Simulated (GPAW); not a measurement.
Crystal: SiNi3.

```xyz
4
Lattice="3.5420 0.0000 0.0000 0.0000 3.5420 0.0000 0.0000 0.0000 3.5420" Properties=species:S:1:pos:R:3 pbc="T T T"
Ni    1.7710    1.7710    0.0000
Ni    1.7710    0.0000    1.7710
Ni    0.0000    1.7710    1.7710
Si    0.0000    0.0000    0.0000
```

| Item | Value |
| --- | --- |
| Program | GPAW 26.7.0 |
| Task | relaxation of cell and atoms |
| Functional | PBEsol |
| Dispersion | D3 |
| Potentials or basis | PAW data sets generated in the run's folder for this functional |
| Cutoff | 600 eV |
| Basis | pw |
| k mesh | 6 × 6 × 6 |
| Occupations | fermi-dirac, width 0.05 eV |
| Spin | collinear spin, ferromagnetic start |
| Starting moments | [1.0, 1.0, 1.0, 0.0] μB |

At the start: pressure -17.7 GPa; volume 11.11 Å³/atom.

Problem. Where does the relaxation end?

Solution. Over 4 steps the energy falls by 54.0 meV/atom and the volume is 10.22 Å³/atom (-8.0 %); space group Pm-3m (No. 221, to 0.05 Å); moment 0.00 μB per cell.

Step by step:
| step | energy change (eV) | largest force (eV/Å) | pressure (GPa) | volume (Å³) |
| --- | --- | --- | --- | --- |
| 1 | 0.0000 | 0.0000 | -17.67 | 44.44 |
| 2 | -0.0600 | 0.0000 | -15.42 | 43.86 |
| 3 | -0.2129 | 0.0000 | 2.61 | 40.43 |
| 4 | -0.2161 | 0.0000 | -0.27 | 40.87 |

Final structure:
```
Ni Si
1.0
     3.44466    0.00000    0.00000
     0.00000    3.44466    0.00000
     0.00000    0.00000    3.44466
Ni Si
3 1
Direct
  0.50000 0.50000 0.00000
  0.50000 0.00000 0.50000
  0.00000 0.50000 0.50000
  0.00000 0.00000 0.00000
```

Caveat: each step starts from the last one's moments, so a moment once lost doesn't come back; the stock nickel data set gives pressures a few GPa off other programs; the real-space grid changes only in steps as the cell moves; pairwise dispersion overbinds metals, which lowers pressure and volume.

Cost: the PBEsol+D3 cell relaxation behind this (4 atoms in its input) needed 3.3 min of wall time on one thread of Arm Neoverse V1. The host was shared, so the time is rough.
